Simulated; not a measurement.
# Cu2O (Cuprite) (Pn-3m): single point with PBE

Aim: the single point of Cu2O (Cuprite) with PBE.

Program: an electronic-structure code. These are calculated values, not measurements. Logs are shortened: lines on timing, memory, paths and dates and some standing lists are left out, and cuts for length are marked.

**Measured values to compare with.**

“Importance of surface oxygen vacancies for ultrafast hot carrier relaxation and transport in Cu2O”, 2021, arxiv:2103.03167 quotes, for a bulk crystal of Cu2O: band gap 2.17 eV (direct).

The results are compared with them further down.

### Step 1. Starting point

The structure is cubic, space group Pn-3m (No. 224). The conventional cell has a = 4.260 Å, b = 4.260 Å, c = 4.260 Å, α = 90.00°, β = 90.00°, γ = 90.00°. Around Cu (site symmetry -3m) lie 2 O at 1.84 Å. O (site symmetry -43m) has 4 Cu at 1.84 Å as nearest neighbours.

### Step 2. Single point, PBE

input.yaml reads:

```yaml
crystal:
  lattice:
    - [4.26, 0.0, 0.0]
    - [0.0, 4.26, 0.0]
    - [0.0, 0.0, 4.26]
  atoms:
    - { symbol: Cu, position: [0.75, 0.25, 0.75] }
    - { symbol: Cu, position: [0.75, 0.75, 0.25] }
    - { symbol: Cu, position: [0.25, 0.75, 0.75] }
    - { symbol: Cu, position: [0.25, 0.25, 0.25] }
    - { symbol: O, position: [0.5, 0.5, 0.5] }
    - { symbol: O, position: [0.0, 0.0, 0.0] }
hamiltonian:
  xc: pbe
  pseudopotentials: { kind: paw }
kpoints:
  mp_grid: { grid: [6, 6, 6] }
scf:
  occupations: { method: fermi_dirac, width: 0.05 }
basis:
  ecutwfc: "300 eV"
output:
  forces: true
  stress: true
  eigenvalues: true
  write_density: true
  write_potential: true
  elf: true
  volumetric_format: npy
```

Potentials or basis: built-in PAW.

Launch:

```console
$ dft run input.yaml --threads 2 --pin off --max-ram 5120MiB --backend cpu --events-out ev --progress --plain --runs-dir out
```

Log:

```text
Warning: basis.ecutwfc = 300 eV is below the records' recommended 420 eV, and the density's cutoff is lower with it unless basis.ecutrho_ratio is high enough to keep the records' density cutoff: compare with a run at a higher cutoff
Warning: RAYON_NUM_THREADS=2 ignored (pool sized by the plan → 2); use --threads N
Engine: dft, x86_64-unknown-linux-gnu
Pseudopotentials: kind: paw
Pseudopotential: Cu, paw, valence charge 19, recommended cutoff 420 eV (normal), Cu.paw
Pseudopotential: O, paw, valence charge 6, recommended cutoff 420 eV (normal), O.paw
Functional definition: PBE
  parameter kappa = 0.804
  parameter beta = 0.06672455060314922
  exchange = pbe_x(kappa = kappa, mu = beta*pi^2/3)
  correlation = pbe_c(beta = beta)
Crystal: 6 atoms, lattice volume = 77.309 Å³
Basis set: ecut = 300 eV, 925 PW (Γ), exchange–correlation on 50×50×50 points (8 copies of the dense FFT grid, shifted against one another)
Bands: 53, of which v1, the nominal top of the filled ones, is band 44 counted from 1 (43 counted from 0)
Symmetry: 48 space group operations
Space group: Pn-3m (ITA 224), of the structure as read, at distance tolerance 4.3e-5 Å
k-points: 20 of 216
Non-local potential: Cu, projectors of the file, l = 0: 3, l = 1: 2, l = 2: 3, l = 3: 1
Non-local potential: O, projectors of the file, l = 0: 2, l = 1: 2, l = 2: 1
PAW form: soft (Blöchl's): semilocal exchange-correlation on the pseudo side does not see the compensation charge
PAW one-centre angular grid: Cu, 590 points (default); XC on 64 Gauss nodes
PAW one-centre angular grid: O, 110 points (default); XC on 64 Gauss nodes
Initial density: superposition of atomic densities (neutral atoms: chi_scale 0, normalization atom), corrected by the library's trained network
Initial wavefunctions: pseudopotential atomic-orbital guess
Functional: x = pbe(κ = 0.804, μ = 0.2195149727645171), c = pbe(β = 0.06672455060314922)
SCF iter   1: F=—  HF=-27631.128533 eV  |F-HF|=—  |Δ(HF+E_count)|=         —  Δρ=1.41e-2  dr2=4.56e-2  ethr=1.77e-3  ⟨swp⟩=6.2  Hψ=3700  notcnv=0  defer=2
preconditioner: auto → Resta (q_TF=auto, 2.788 Å⁻¹)  ε∞=10.9  [insulator: Δε(μ)=0.526 eV  Ē_g=10.021 eV  σ=0.050 eV  W_gap=0.98  n_scr=26 (ndim 8)  ℏωp=31.6 eV  f_vac=0.024  D(μ)=0.01/eV (n_scr^D=0)  ε∞_Penn≈10.9]
SCF iter   2: F=—  HF=-27631.115219 eV  |F-HF|=—  |Δ(HF+E_count)|=   1.33e-2  Δρ=2.64e-2  dr2=3.05e-1  ethr=5.18e-5  ⟨swp⟩=2.0  Hψ=2226  notcnv=0  defer=54
SCF iter   3: F=—  HF=-27631.088747 eV  |F-HF|=—  |Δ(HF+E_count)|=   2.65e-2  Δρ=4.32e-3  dr2=5.77e-3  ethr=5.18e-5  ⟨swp⟩=2.0  Hψ=2012  notcnv=0  defer=54
SCF iter   4: F=—  HF=-27631.077334 eV  |F-HF|=—  |Δ(HF+E_count)|=   1.14e-2  Δρ=2.70e-3  dr2=3.08e-3  ethr=6.55e-6  ⟨swp⟩=2.0  Hψ=2197  notcnv=0  defer=54
SCF iter   5: F=—  HF=-27631.075350 eV  |F-HF|=—  |Δ(HF+E_count)|=   1.98e-3  Δρ=8.69e-4  dr2=1.31e-4  ethr=3.50e-6  ⟨swp⟩=2.1  Hψ=1572  notcnv=0  defer=54
SCF iter   6: F=—  HF=-27631.075512 eV  |F-HF|=—  |Δ(HF+E_count)|=   1.62e-4  Δρ=1.94e-4  dr2=8.80e-6  ethr=1.48e-7  ⟨swp⟩=2.0  Hψ=1886  notcnv=0  defer=54
SCF iter   7: F=—  HF=-27631.075518 eV  |F-HF|=—  |Δ(HF+E_count)|=   6.66e-6  Δρ=2.62e-5  dr2=4.91e-7  ethr=1.00e-8  ⟨swp⟩=2.0  Hψ=1886  notcnv=0  defer=54
SCF iter   8: F=-27631.075519 eV  HF=-27631.075519 eV  |F-HF|=1.16e-8  |Δ(HF+E_count)|=   4.03e-7  Δρ=4.03e-6  dr2=1.56e-8  ethr=1.14e-10  ⟨swp⟩=10.8  Hψ=6432  notcnv=0
SCF 1 converged in 8 iterations: F = -27631.075519 eV  dr2 = 1.56e-8
SCF converged after 8 iterations
Free energy (F): -27631.075519 eV
Harris-Foulkes:  -27631.075519 eV  (|F-HF|=1.16e-8)
Internal energy: -27631.075421 eV  (E = F + TS)
E sigma→0 (E₀):  -27631.075470 eV
Entropy (-TS):   -0.000098 eV (-0.016 meV/atom)
Fermi energy:    11.215940 eV
--- Per-component energies (eV) ---
  E_band       = -1839.812708
  E_kinetic    = 1550.251366
  E_local      = -19779.289459  (includes V_loc(G=0)·N_el)
  E_nonlocal   = 1720.699466
  E_hartree    = 8650.023769
  E_xc         = -499.041323
  E_vxc        = -641.463261  (∫ρ·V_xc dr)
  E_paw        = -7023.466574  (= ΣΔE_a)
  E_vpaw       = -1990.060372  (= ΣTr[D̂ρ^β])
  E_aug_tail   = 0.006485  (compensation charges beyond the density's cutoff)
  E_ewald      = -12250.259150
  E_smearing   = -0.000098  (= −TS)
  E_closure    = 0.000000  (closes the sum)
  Σ components = -27631.075519   (vs F -27631.075519, Δ=0.00e0)
--- Forces (eV/Å), atoms counted from 1 ---
  atom   1  Cu     0.00000000    -0.00000000     0.00000000
  atom   2  Cu     0.00000000    -0.00000000    -0.00000000
  atom   3  Cu     0.00000000    -0.00000000     0.00000000
  atom   4  Cu     0.00000000    -0.00000000    -0.00000000
  atom   5  O     -0.00000000    -0.00000000     0.00000000
  atom   6  O     -0.00000000    -0.00000000     0.00000000
  max |Σ_I F_I| component: 2.31e-18 eV/Å
--- Stress (GPa, compression-positive) ---
        2.105242       0.000000       0.000000
        0.000000       2.105242       0.000000
        0.000000       0.000000       2.105242
  P = ⅓ Tr σ = 2.1052 GPa (21.052 kbar)
--- Band table (eV; the first three rows and the last of 20) ---
  k-point 0: bands = ["-101.2396", "-101.2327", "-101.2327", "-101.2327", "-58.7770", "-58.7624", "-58.7624", "-58.7624", "-58.5466", "-58.5466", "-58.5373", "-58.5373", "-58.5373", "-58.5371", "-58.5371", "-58.5371", "-9.3043", "-8.5661", "3.6762", "3.6762", "3.6762", "6.0594", "6.1321", "6.1321", "6.1321", "7.8866", "7.8866", "8.0158", "8.0158", "8.0158", "8.8741", "8.8741", "8.9905", "8.9905", "8.9905", "9.1516", "9.1516", "9.1516", "9.3352", "9.3352", "9.3352", "10.9037", "10.9037", "10.9037", "11.4259", "12.1902", "12.1902", "18.8783", "18.8783", "18.8783", "20.2706", "20.2706", "20.2706"]
  k-point 1: bands = ["-101.2331", "-101.2328", "-101.2325", "-101.2325", "-58.7765", "-58.7614", "-58.7614", "-58.7604", "-58.5471", "-58.5458", "-58.5375", "-58.5375", "-58.5372", "-58.5352", "-58.5352", "-58.5328", "-9.2527", "-8.6144", "3.7479", "3.7815", "3.7815", "5.5355", "5.8787", "5.8787", "6.5157", "7.9367", "8.0144", "8.0465", "8.2103", "8.2103", "8.8822", "8.8965", "8.9360", "9.0369", "9.0369", "9.0521", "9.2057", "9.2057", "9.2139", "9.3093", "9.3093", "10.0573", "10.8430", "10.8430", "11.6758", "12.6218", "13.0813", "18.4093", "18.7578", "18.7578", "18.9460", "19.6910", "19.6910"]
  k-point 2: bands = ["-101.2343", "-101.2339", "-101.2339", "-101.2301", "-58.7724", "-58.7658", "-58.7609", "-58.7609", "-58.5443", "-58.5422", "-58.5408", "-58.5376", "-58.5372", "-58.5372", "-58.5341", "-58.5341", "-9.1169", "-8.7471", "3.9789", "4.0649", "4.0649", "4.8898", "5.3518", "5.3518", "6.9632", "7.9282", "8.0791", "8.3158", "8.5284", "8.5284", "8.6913", "8.7579", "8.8416", "8.9576", "8.9909", "8.9909", "9.1292", "9.1804", "9.2365", "9.2365", "9.5105", "9.5105", "10.6660", "10.6660", "12.3325", "13.6760", "13.6962", "16.9649", "18.5097", "18.5097", "18.6106", "18.9232", "18.9232"]
  k-point 19: bands = ["-101.2327", "-101.2326", "-101.2326", "-101.2326", "-58.7788", "-58.7609", "-58.7609", "-58.7609", "-58.5466", "-58.5466", "-58.5466", "-58.5339", "-58.5339", "-58.5338", "-58.5338", "-58.5338", "-9.1273", "-8.6425", "3.7810", "3.7810", "3.7810", "5.2463", "5.2463", "5.2463", "7.6838", "7.6838", "7.6838", "8.3861", "8.3861", "8.6152", "8.6152", "8.6152", "8.9528", "8.9528", "8.9528", "9.1467", "9.1467", "9.1467", "9.2790", "9.2790", "9.9042", "10.3472", "10.3472", "10.3472", "13.4011", "13.4011", "13.4011", "15.8315", "15.8315", "15.8315", "18.0095", "18.6431", "24.8918"]
```

rho_z.tsv:

```text
# z_ang	rho[e/angstrom^3]
# format = dft-planar-average/11
# lattice	4.260000000	0.000000000	0.000000000
# lattice	0.000000000	4.260000000	0.000000000
# lattice	0.000000000	0.000000000	4.260000000
# sites	6
# site	29	3.195000000	1.065000000	3.195000000
# site	29	3.195000000	3.195000000	1.065000000
# site	29	1.065000000	3.195000000	3.195000000
# site	29	1.065000000	1.065000000	1.065000000
# site	8	2.130000000	2.130000000	2.130000000
# site	8	0.000000000	0.000000000	0.000000000
0.000000	4.915533e-1
0.170400	4.724002e-1
0.340800	4.609839e-1
0.511200	5.888305e-1
0.681600	1.089261e0
0.852000	2.085874e0
[... 17 lines left out ...]
3.919200	4.609839e-1
4.089600	4.724002e-1
```

v_z.tsv:

```text
# z_ang	v_es[eV]	v_tot[eV]
# format = dft-planar-average/11
# xc	pbe
# density_cutoff_ev	1200
# datasets	Cu=:simpson_from_first_knot:soft	O=:simpson_from_first_knot:soft
# lattice	4.260000000	0.000000000	0.000000000
# lattice	0.000000000	4.260000000	0.000000000
# lattice	0.000000000	0.000000000	4.260000000
# sites	6
# site	29	3.195000000	1.065000000	3.195000000
# site	29	3.195000000	3.195000000	1.065000000
# site	29	1.065000000	3.195000000	3.195000000
# site	29	1.065000000	1.065000000	1.065000000
# site	8	2.130000000	2.130000000	2.130000000
# site	8	0.000000000	0.000000000	0.000000000
0.000000	8.747780e0	-1.178891e0
0.170400	8.586862e0	-1.449624e0
0.340800	7.658319e0	-2.614586e0
0.511200	5.898046e0	-4.624905e0
0.681600	4.001395e0	-6.805024e0
0.852000	2.322634e0	-8.819779e0
[... 17 lines left out ...]
3.919200	7.658319e0	-2.614586e0
4.089600	8.586862e0	-1.449624e0
```

Wall time 2.4 s (2 threads of AMD EPYC 7R43 (Zen 3), shared host); peak memory 0.41 GiB.

Results:

```yaml
Free_energy: -27631.0755 eV
Pressure: 2.1 GPa
Band_gap_on_the_k_mesh: 0.52 eV, direct
```

Levels at points of the mesh, in eV from the valence-band top:
```tsv
k point	band 41	band 42	band 43	band 44	band 45	band 46	band 47	band 48
(0.00, 0.00, 0.00)	-1.57	0.00	0.00	0.00	0.52	1.29	1.29	7.97
(0.00, 0.00, -0.50)	-1.17	-1.17	-0.37	-0.37	2.28	2.28	4.28	4.28
(0.00, -0.50, -0.50)	-1.20	-1.20	-0.63	-0.63	1.95	1.95	3.90	3.90
(-0.50, -0.50, -0.50)	-1.00	-0.56	-0.56	-0.56	2.50	2.50	2.50	4.93
```

Caveat: the pressure holds a Pulay correction of +31.3 GPa for the finite cutoff; the cutoff lies under the one recommended for these potentials.

### Step 3. How close it comes

Step 2. Against the measured gap of Cu2O, 2.17 eV (direct; quoted in “Importance of surface oxygen vacancies for ultrafast hot carrier relaxation and transport in Cu2O”, 2021, arxiv:2103.03167), the calculated 0.52 eV is off by -1.65 eV. So large a miss can be the level of theory's own, or it may mean another phase, state or a wrong row. The value is that of PBE on a finite k mesh, which can miss the band edges, without temperature or zero-point motion. Semilocal functionals fall short of measured gaps as a rule.
